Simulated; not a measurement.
# Structures of Ba$_{2}$Bi$_{3}$: which is lowest?

Plane-wave DFT with scalar-relativistic PAW potentials, cutoff 420 eV, Γ-centred meshes chosen by cell and gap, Gaussian smearing with energies taken to zero width. Every cell was relaxed (cell and atoms) in a run of its own, within the symmetry of its start. Functional: PBE.

Relaxed structures (starts from databases or built by putting these elements on another compound's sites):
A. P-3m1, 5 atoms in the computed cell, a = 5.117 Å, c = 10.204 Å; sites (symmetry × multiplicity) Ba 3m. × 2, Bi -3m. × 1 + 3m. × 2; start: built
B. Immm, 5 atoms in the computed cell, a = 4.850 Å, b = 7.980 Å, c = 10.269 Å; sites (symmetry × multiplicity) Ba mm2 × 4, Bi m2m × 4 + mmm × 2; start: database

**Question.** Rank them by energy. Could pressure change the order?

**Answer.**
| structure | group | E − E(lowest) (meV/atom) | V (Å³/atom) | gap on mesh (eV) |
| --- | --- | --- | --- | --- |
| B | Immm | 0.0 | 39.75 | 0.00 |
| A | P-3m1 | 140 | 46.27 | 0.00 |

B is lowest, 140 meV/atom under A. The lowest is also the densest of these, so pressure wouldn't bring one of the others in at first order. Other structures may lie lower than all of these, and vibrations aren't counted.

Spin-orbit coupling is left out, which matters for the bands of heavy elements. For Tl, Pb and Bi spin-orbit coupling shifts energies too.

Cost: of two timed runs behind this (PBE cell relaxation; inputs of 5 atoms), the shorter took 2.4 min of wall time and the longer 6.1 min, on one thread of Arm Neoverse V1. Launch command: `dft run input.yaml --threads 1 --pin off --max-ram 2560MiB --backend cpu --events-out ev --progress --plain --runs-dir out`. The hosts were shared with other jobs. The program was a development build.
